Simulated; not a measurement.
The system is SiB6.

```xyz
7
Lattice="4.1300 0.0000 0.0000 0.0000 4.1300 0.0000 0.0000 0.0000 4.1300" Properties=species:S:1:pos:R:3 pbc="T T T"
Si    0.0000    0.0000    0.0000
B     2.0650    2.0650    3.2627
B     2.0650    2.0650    0.8673
B     2.0650    3.2627    2.0650
B     3.2627    2.0650    2.0650
B     2.0650    0.8673    2.0650
B     0.8673    2.0650    2.0650
```

| Item | Value |
| --- | --- |
| Program | unnamed code |
| Task | relaxation of cell and atoms |
| Functional | PBE |
| Dispersion | D3(BJ) |
| Potentials or basis | built-in PAW |
| Cutoff | 420 eV (not typed: the program's choice for these potentials) |
| k mesh | 7 × 7 × 7 |
| Occupations | fermi-dirac, width 0.05 eV |
| Spin | no spin polarisation |

At the start: volume 10.06 Å³/atom.

Q: Where does the relaxation end?

A: It ends after 6 steps and the volume is 9.86 Å³/atom (-2.0 %); space group Pm-3m (No. 221, to 0.05 Å).

Step by step:
```csv
step,energy change (eV),largest force (eV/Å),volume (Å³)
1,0.0000,2.6613,70.44
2,-0.2699,1.2897,68.35
3,-0.3408,0.0051,68.53
4,-0.3415,0.0121,69.08
5,-0.3417,0.0088,69.01
6,-0.3396,0.0080,69.01
```

Final structure:
```yaml
crystal:
  lattice:
    - [4.10180, 0.00000, 0.00000]
    - [0.00000, 4.10180, 0.00000]
    - [0.00000, 0.00000, 4.10180]
  atoms:
    - { symbol: Si, position: [0.00000, 0.00000, 0.00000] }
    - { symbol: B, position: [0.50000, 0.50000, 0.80012] }
    - { symbol: B, position: [0.50000, 0.50000, 0.19988] }
    - { symbol: B, position: [0.50000, 0.80012, 0.50000] }
    - { symbol: B, position: [0.80012, 0.50000, 0.50000] }
    - { symbol: B, position: [0.50000, 0.19988, 0.50000] }
    - { symbol: B, position: [0.19988, 0.50000, 0.50000] }
```

Caveat: the plane-wave basis is chosen anew once the cell has moved, so the energies of steps on either side of that aren't comparable.

Timing: the PBE+D3(BJ) cell relaxation behind this (7 atoms in its input) took 4 s of wall time on 4 threads of Arm Neoverse V1, with a peak memory of 0.35 GiB. Command: `dft run input.yaml --threads 4 --pin off --max-ram 11264MiB --backend cpu --events-out ev --progress --plain --runs-dir out`. The host was shared, so the time is rough. The program was a development build.
